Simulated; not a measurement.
Runs of the program on MnAs. The structure is hexagonal, space group P6_3/mmc (No. 194). Conventional cell: a = 3.710 Å, b = 3.710 Å, c = 5.691 Å, α = 90.00°, β = 90.00°, γ = 120.00°. Around As (site symmetry -6m2) lie 6 Mn at 2.57 Å. Around Mn (site symmetry -3m) lie 6 As at 2.57 Å and 2 Mn at 2.85 Å.

| task | level | spin | cell | k mesh | points for each segment of the path | gap on the mesh (eV) | pressure (GPa) | moment (μB) | relaxed volume (Å³/atom) |
| --- | --- | --- | --- | --- | --- | --- | --- | --- | --- |
| band structure | PBEsol | non-collinear, ferromagnetic start, SOC | as given | 6 × 6 × 4 | 14 | none | -8.9 | 6.20 | - |
| band structure | revPBE | collinear, ferromagnetic start | as given | 8 × 8 × 5 | 14 | none | -0.9 | 6.36 | - |
| band structure | BLYP | collinear, ferromagnetic start | as given | 8 × 8 × 5 | 14 | none | 1.6 | 6.06 | - |
| relaxation of cell and atoms | PBEsol+D4 | collinear, ferromagnetic start | relaxed | 8 × 8 × 5 | - | none | 0.0 | (b) | 14.34 |
| relaxation of cell and atoms | revPBE | collinear, ferromagnetic start | relaxed | 8 × 8 × 5 | - | none | 0.0 | 6.27 | (c) |
| relaxation of cell and atoms | PBEsol+D3(BJ) | collinear, ferromagnetic start | relaxed | 8 × 8 × 5 | - | - | 0.0 | 4.41 | 14.12 |
| relaxation of cell and atoms | RPBE | collinear, ferromagnetic start | relaxed | 8 × 8 × 5 | - | none | 0.0 | 6.36 | 16.97 |
| band structure | RPBE | collinear, ferromagnetic start | as given | 8 × 8 × 5 | 14 | none | 0.1 | (a) | - |

Alike in all rows: potentials or basis built-in PAW; cutoff (eV) 420; smearing fermi-dirac 0.05 eV.

**Question.** Estimate the missing entries.

**Answer.** (a) 6.39; (b) 4.56; (c) 16.76.

Caveats: the PAW data sets come from PBE, with cores solved anew for the run's functional, which leaves a small shift of forces and pressure; the plane-wave basis is chosen anew once the cell has moved, so the energies of steps on either side of that aren't comparable (some runs); the volume moved by over 15 % (some runs); the thresholds are loose for stress (some runs); the volume moved by -15 % from the deposited cell, more than functionals usually miss (some runs); pairwise dispersion overbinds metals, which lowers pressure and volume (some runs); the volume moved by -17 % from the deposited cell, more than functionals usually miss (some runs).

A k mesh can miss the band edges, and rows without SOC leave out spin-orbit coupling on As.

A gap of «none» marks a metal or a gap under the smearing width.

Runs at the PBE level aren't shown here.

Timing: 8 timed runs behind this (inputs of 4 atoms) needed 5.4 to 70 s of wall time each (median 16 s), on 2 threads of various AMD EPYC and Intel Xeon processors. Among them: revPBE band structure, 5.4 s; BLYP band structure, 6 s; RPBE band structure, 13 s; RPBE cell relaxation, 20 s; PBEsol+D4 cell relaxation, 41 s; PBEsol band structure with spin-orbit coupling, 70 s. Launch command: `dft run input.yaml --threads 2 --pin off --max-ram 5632MiB --backend cpu --events-out ev --progress --plain --runs-dir out`. This isn't a like-for-like benchmark. The hosts were shared, so the times are rough. The program was a development build.
